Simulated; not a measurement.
# ¹⁷O NMR of the central transition in Sc2Si2O7

Cell: an entry of the Crystallography Open Database (COD), its atoms then relaxed with PBE in this cell.

Space group C2/m (No. 12); a = 6.5600, b = 8.5800, c = 4.7400 Å, β = 103.13°.

```
site  Wyckoff  site symmetry       x       y       z
  Sc       4h              2  0.5000  0.8105  0.5000
  Si       4i              m  0.2233  0.0000  0.9062
  O5       2a            2/m  0.0000  0.0000  0.0000
  O6       4i              m  0.3947  0.0000  0.2196
  O8       8j              1  0.2345  0.1575  0.7111
```

One atom of each set is listed; the run and its k-mesh use a cell of 11 atoms with edges of 5.40, 5.40, 4.74 Å.

Method: Kohn–Sham DFT, PBE, plane waves and PAW, scalar-relativistic, 420 eV cutoff, Γ-centred 5×5×5 k-points, Fermi–Dirac smearing 0.02 eV.

¹⁷O has I = 5/2 and Q = -25.58 mb (Pyykkö 2018); at 16.4 T its Larmor frequency is ν₀ = 94.7 MHz. Only the quadrupole interaction is simulated: positions count from each site's isotropic chemical shift, and J coupling is left out, as are shift anisotropy and dipolar coupling, which fast spinning averages.

**Question.** Simulate the second-order pattern (fast magic-angle spinning, Gaussian broadening 0.1 kHz) of site O5 (2 Si at 1.62 Å, angle 180°).

**Answer.** The calculation gives C_Q = -6.03 MHz and η = 0.13, so ν_Q = 0.905 MHz and the centre of gravity lies at -24.5 ppm (-2.32 kHz).

```csv
offset (kHz),height
-6.051,0
-5.903,0
-5.755,4
-5.607,6
-5.460,6
-5.312,6
-5.164,6
-5.016,6
-4.868,6
-4.720,7
-4.573,7
-4.425,7
-4.277,7
-4.129,7
-3.981,8
-3.834,25
-3.686,51
-3.538,71
-3.390,82
-3.242,59
-3.094,51
-2.947,47
-2.799,45
-2.651,43
-2.503,43
-2.355,43
-2.207,43
-2.060,44
-1.912,45
-1.764,47
-1.616,50
-1.468,55
-1.321,62
-1.173,81
-1.025,100
-0.877,73
-0.729,60
-0.581,16
-0.434,0
-0.286,0
```

At O5 V_zz points along the line of its two bonds (within 4°).

The database positions were far from equilibrium, so the relaxed structure may not be the compound's real one.

A run of the calculation behind this (11 atoms in its input) took 40 s of wall time on one thread of Intel Xeon 6975P-C (Granite Rapids). Launch command: `dft run input.yaml --threads 1 --pin off --max-ram 2560MiB --backend cpu --events-out ev --progress --plain --runs-dir out`. The host was shared with other jobs. The program was a development build.
